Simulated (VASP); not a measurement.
# Zn2SeS under changes of volume

One of the cells (21.520 Å³/atom); the others are scaled copies at fixed shape and fractional positions:

```
CELL_PARAMETERS angstrom
3.93518 0.00000 0.00000
0.00000 3.93518 0.00000
0.00000 0.00000 5.55869
ATOMIC_POSITIONS crystal
Se 0.00000 0.00000 0.50000
Zn 0.00000 0.50000 0.23694
Zn 0.50000 0.00000 0.76306
S 0.50000 0.50000 0.00000
```

The cell comes from a database or a generator and needn't be the stable form of this composition.

| Quantity | Value |
| --- | --- |
| Program | VASP 6.6.1 |
| Functional | PBEsol |
| Potentials or basis | VASP PAW PBE potentials, release 64 (Se, Zn, S) |
| Cutoff | 520 eV |
| k mesh | 7 × 7 × 5 |
| Occupations | fermi-dirac, width 0.05 eV |
| Spin | no spin polarisation |

| volume (Å³/atom) | energy over the lowest point (meV/atom) | pressure (GPa) | gap on the mesh (eV) | largest force (eV/Å) |
| --- | --- | --- | --- | --- |
| 19.832 | 10.97 | 3.8 | 1.74 | 0.048 |
| 20.254 | 3.28 | 2.0 | 1.65 | 0.035 |
| 20.676 | 0.00 | 0.5 | 1.57 | 0.023 |
| 21.520 | 4.85 | -2.2 | 1.41 | 0.001 |
| 21.942 | 12.21 | -3.4 | 1.34 | 0.011 |
| 22.364 | ? | ? | ? | ? |

Task: What does the run at 22.364 Å³/atom give?

Result: Energy over the lowest point 22.40 meV/atom; pressure -4.4 GPa; gap on the mesh 1.26 eV; largest force 0.019 eV/Å.

Worked out: A Birch-Murnaghan fit of order 3 (a polynomial in V^(-2/3)) to the other rows has its minimum at 20.81 Å³/atom with B0 = V·E''(V) = 71 GPa and B' = 4.4 at fixed shape and positions, which overstates the stiffness. It gives 22.41 meV/atom at 22.364 Å³/atom, against the run's 22.40, and -dE/dV = -4.4 GPa, against -4.4. A straight line through the other rows of the gap, of slope -3.96 eV per unit of ln V (its deformation potential), extrapolates to 1.26 eV, against the run's 1.26.

Energies are extrapolated to zero smearing.

Caveats: the PAW data sets were made with another functional, which shifts forces and pressure a little.

Spin-orbit coupling on Se is left out.

Timing: 6 timed runs behind this (PBEsol equation of state; inputs of 4 atoms) took 21 to 33 s of wall time each (median 29 s), on one MPI rank of Intel Xeon 6975P-C (Granite Rapids). Launch command: `mpirun -np 1 vasp_std > vasp.out`. The hosts were shared with other jobs, which can slow a run.
